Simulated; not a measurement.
# Ga2Se3: the cost of one run

Method: DFT, PBE, plane-wave PAW, default files, scalar-relativistic, frozen cores.

1 further run of the same task is left out (it didn't finish).

**1. The structure to begin with**

The structure is monoclinic, space group Cc (No. 9). Conventional cell: a = 6.660 Å, b = 11.650 Å, c = 6.660 Å, α = 90.00°, β = 108.12°, γ = 90.00°. Ga (site symmetry 1) has 4 Se at 2.32 to 2.47 Å as nearest neighbours. Ga (site symmetry 1) has 4 Se at 2.34 to 2.48 Å as nearest neighbours. Around Se (site symmetry 1) lie 3 Ga at 2.47 Å. Se (site symmetry 1) has 3 Ga at 2.42 to 2.48 Å as nearest neighbours. Se (site symmetry 1) has 2 Ga at 2.32 to 2.34 Å as nearest neighbours.

Structure file:

```
CELL_PARAMETERS angstrom
3.33000 -5.82500 0.00000
3.33000 5.82500 0.00000
-2.07131 0.00000 6.32971
ATOMIC_POSITIONS crystal
Ga 0.21310 0.72670 0.99670
Ga 0.72670 0.21310 0.49670
Ga 0.57980 0.42020 0.00000
Ga 0.42020 0.57980 0.50000
Se 0.61610 0.10170 0.10730
Se 0.10170 0.61610 0.60730
Se 0.25040 0.41400 0.11160
Se 0.41400 0.25040 0.61160
Se 0.94810 0.78950 0.13680
Se 0.78950 0.94810 0.63680
```

The earlier run gave: gap on the mesh 1.20 eV, largest force 0.485 eV/Å, pressure 3.0 GPa.

Like atoms gathered into sites:

| site | atoms | first shell | V_zz (10²¹ V/m²) | η | C_Q (MHz) |
| --- | --- | --- | --- | --- | --- |
| Ga1 | 1, 2 | 4 Se at 2.32–2.47 Å | -5.33 | 0.19 | -13.8 (⁷¹Ga) |
| Ga3 | 3, 4 | 4 Se at 2.34–2.48 Å | -4.90 | 0.21 | -12.7 (⁷¹Ga) |
| Se5 | 5, 6 | 3 Ga at 2.47 Å | -18.35 | 0.06 | – |
| Se7 | 7, 8 | 3 Ga at 2.42–2.48 Å | -16.31 | 0.07 | – |
| Se9 | 9, 10 | 2 Ga at 2.32–2.34 Å, angle 104° | -31.5 | 0.44 | – |

C_Q = eQV_zz/h, which is 24.18 MHz for Q = 1 b and V_zz = 10²¹ V/m²; η = (V_xx − V_yy)/V_zz. Q values from Pyykkö, Mol. Phys. 116, 1328 (2018). A dash under C_Q marks elements without a common quadrupolar isotope.

**2. Z stretched by -2 %, ions relaxed**

input.yaml

```yaml
crystal:
  lattice:
    - [3.33, -5.825, 0.0]
    - [3.33, 5.825, 0.0]
    - [-2.07131, 0.0, 6.2031158]
  atoms:
    - { symbol: Ga, position: [0.2177988769, 0.7226140849, 0.9951766877] }
    - { symbol: Ga, position: [0.7226140849, 0.2177988769, 0.4951766877] }
    - { symbol: Ga, position: [0.5860671439, 0.4147982431, -0.0016750574] }
    - { symbol: Ga, position: [0.4147982431, 0.5860671439, 0.4983249426] }
    - { symbol: Se, position: [0.6241683379, 0.0965786246, 0.1060060059] }
    - { symbol: Se, position: [0.0965786246, 0.6241683379, 0.6060060059] }
    - { symbol: Se, position: [0.2494954767, 0.406168705, 0.1119618261] }
    - { symbol: Se, position: [0.406168705, 0.2494954767, 0.6119618261] }
    - { symbol: Se, position: [0.9510548999, 0.7908556071, 0.1409305377] }
    - { symbol: Se, position: [0.7908556071, 0.9510548999, 0.6409305377] }
kpoints:
  mp_grid: { grid: [8, 8, 7] }
scf:
  occupations: { method: fermi_dirac, width: 0.02 }
hamiltonian:
  xc: pbe
  pseudopotentials: { kind: paw, frozen_core: stored }
output:
  forces: true
  stress: true
  populations: true
  efg: { quadrupole_moments_barn: { Ga: 0.107 } }
relax:
  f_tol: 0.02
  max_steps: 60
```

Started as:

```console
$ dft run input.yaml --threads 4 --pin off --max-ram 8192MiB --backend cpu --events-out ev --progress --plain --runs-dir out
```

Q: Estimate wall time and peak memory on 4 threads of Intel Xeon 6975P-C (Granite Rapids), shared host.

About 97 s, with a peak of 2.5 GiB.
